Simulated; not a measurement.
BaHCl:

```
Ba Cl H
1.0
     4.40800    0.00000    0.00000
     0.00000    4.40800    0.00000
     0.00000    0.00000    7.20200
Ba Cl H
2 2 2
Direct
  0.50000 0.00000 0.78500
  0.00000 0.50000 0.21500
  0.50000 0.00000 0.35000
  0.00000 0.50000 0.65000
  0.50000 0.50000 0.00000
  0.00000 0.00000 0.00000
```

Base run:

```yaml
Program: an electronic-structure code
Functional: LDA
Potentials_or_basis: all-electron LAPW, scalar-relativistic
Cutoff: 135 eV
Density_cutoff: 540 eV
Basis_error_allowed: 0.002 eV/atom
k_mesh: 6 × 6 × 4
Occupations: fermi-dirac, width 0.05 eV
Spin: no spin polarisation
```

Its results: band gap on the k mesh 2.99 eV, direct; pressure -3.1 GPa; largest force 0.214 eV/Å.

Problem. The run is repeated on the same cell with these changes: functional from LDA to PBEsol. What comes out?

Solution. Band gap on the k mesh 3.11 eV, direct; pressure -1.6 GPa; largest force 0.283 eV/Å.

PBEsol binds less tightly than LDA, so the same cell stands under more pressure.

Caveats: spin-orbit coupling is left out, which moves the levels of the heavy elements.

Not every run made on this cell is shown here.

Wall time of the runs with 6 atoms in the input: LDA band structure, 20 s; PBEsol band structure, 22 s. They ran on 4 threads of Intel Xeon at 2.5 GHz (Skylake/Cascade Lake). This isn't a like-for-like benchmark. The hosts were shared, and the program was a development build.
